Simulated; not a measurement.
## LaSi3Ir: Li interstitial

Computed with a plane-wave PAW code (scalar-relativistic, PAW set soft_2): PBE, no spin polarisation, 420 eV cutoff, k-mesh 3×3×3.

The relaxed host crystal (no gap at this level of theory):

```
La Si Ir
1.0
    -2.15008    2.15008    4.94474
     2.15008   -2.15008    4.94474
     2.15008    2.15008   -4.94474
La Si Ir
1 3 1
Direct
  0.99866 0.99866 0.00000
  0.76234 0.26234 0.50000
  0.26234 0.76234 0.50000
  0.41206 0.41206 0.00000
  0.65409 0.65409 0.00000
```

Supercell of 25 atoms, rows of the matrix [[1,-1,-1],[1,0,2],[-2,-1,-2]] times the cell vectors; Li interstitial at (0.000, 0.542, 0.458) in fractions of the cell above. Atoms are relaxed at the host's cell, from a start shaken by 0.05 Å near the defect.

Distances from the added Li (Å), by shell of the perfect crystal:

| shell | perfect crystal | relaxed, charge 0 |
| --- | --- | --- |
| 1 Si | 2.19 | 2.40 |
| 2 La | 2.20 | 2.46 |
| 1 Ir | 2.26 | 2.48 |
| 1 Si | 2.35 | 2.46 |

```tsv
charge	gap of the cell on the mesh (eV)
0	0.00
```

Formation energy of the neutral defect: 1.50 eV, taking atoms from and to the elements' standard states (no corrections for gases), so it belongs to those chemical potentials alone.

Relaxed cell at charge 0:

```
LaSi3Ir Li_i charge 0
1.0
    -6.4502    2.1501    4.9447
     2.1501    6.4502   -4.9447
    -2.1501   -6.4502   -4.9447
La Si Ir Li
5 15 5 1
Direct
  0.1998 0.3995 0.8014
  0.6016 0.1982 0.4021
  0.3586 0.7898 0.5795
  0.0410 0.0188 0.0328
  0.7979 0.5984 0.1983
  0.3031 0.3422 0.4428
  0.6998 0.1341 0.0360
  0.4974 0.7329 0.2406
  0.0965 0.9376 0.6408
  0.9021 0.5411 0.8371
  0.8983 0.0357 0.3370
  0.3053 0.8354 0.9399
  0.0942 0.4325 0.1317
  0.6998 0.6289 0.5308
  0.5013 0.2366 0.7391
  0.9941 0.5820 0.5871
  0.4055 0.3910 0.1896
  0.1998 0.9905 0.3923
  0.8010 0.1898 0.7873
  0.5985 0.7842 0.9904
  0.9990 0.3439 0.3449
  0.4006 0.1438 0.9466
  0.1998 0.7452 0.1471
  0.7984 0.9434 0.5462
  0.6011 0.5457 0.7466
  0.6998 0.8718 0.7737
```

Caveats: small supercell, so energies and levels can be off by tenths of an eV; one random start near the defect, so other minima are possible.

Wall-clock times, where recorded: PBE single point (25 atoms), 6.2 s; PBE cell relaxation (5 atoms), 25 s; PBE relaxation (26 atoms), 2.3 min. They ran on 8 threads of Arm Neoverse V1. Launch command: `dft run input.yaml --threads 8 --pin off --max-ram 14336MiB --backend cpu --events-out ev --progress --plain --runs-dir out`. The times give a sense of scale, and aren't a controlled comparison. The machines were shared, and the program was a development build.
